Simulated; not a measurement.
All-electron card of LaMnO$_{3}$

```
La Mn O
1.0
     3.88000    0.00000    0.00000
     0.00000    3.88000    0.00000
     0.00000    0.00000    3.88000
La Mn O
1 1 3
Cartesian
  0.0000 0.0000 0.0000
  1.9400 1.9400 1.9400
  1.9400 1.9400 0.0000
  0.0000 1.9400 1.9400
  1.9400 0.0000 1.9400
```

Atom numbers follow the list: La1, Mn2, O3, O4, O5.

The cell is COD entry 1542145, as deposited and not checked against the literature; nothing was relaxed. It is an old determination, and later ones may differ.

Semilocal functionals without U often leave such compounds metallic or with too small a gap, and the real magnetic order may differ.

The magnetic state is the one reached from the start moments; no search over orders was made, so it needn't be the ground state.

No spin–orbit coupling, which matters for the heavy atoms here.

Methods: DFT, PBE, all-electron LAPW, scalar-relativistic; DFT, PBE, PAW with the program's default frozen-core files, scalar-relativistic; DFT, PBE, all-electron PAW with datasets made for the crystal, scalar-relativistic.

For LAPW: a Γ-centred 8×8×8 k mesh, Fermi–Dirac smearing of 0.05 eV, basis error target 1 meV/atom, spin-polarised from start moments Mn2 4 μB. PAW takes a cutoff of 420 eV at this cell. The crystal-made all-electron datasets (AE datasets) take a cutoff of 600 eV at this cell. The runs share mesh, smearing and spin set-up. Values come from LAPW unless marked.

```yaml
Band_gap: "none: bands cross the Fermi level, a metal"
Contact_hyperfine_fields_crystal-made_datasets: La1 1.9, Mn2 -19.5, O3 7.0 T, core polarisation included, positive along the moment of the spin-up electrons
Density_of_states_at_the_Fermi_level_0.2_eV_bin: 1.24 states/eV per cell
Moment_of_the_cell: 3.66 μB
Löwdin_charges_with_0.15_e_of_the_cell_spilling_out_of_the_atomic_basis_so_their_sizes_and_signs_hang_on_that_basis: La1 0.96, Mn2 1.38, O3 -0.73 e
Volume_per_atom: 11.68 Å³
```

(1) Pressure at this cell: what does the calculation give?

(2) Give the computed value. Moments in the spheres.

(3) Predict this quantity. Bader charges (from the PAW run).

## Answers

(1) 29.9 kbar.

(2) La1 0.01, Mn2 3.21, O3 0.06 μB.

(3) La1 +2.08, Mn2 +1.68, O3 -1.25 e.

Cost: 3 timed runs behind this (inputs of 5 atoms) took 21 to 84 s of wall time each, on 2 threads (processor not recorded). The program was a development build.
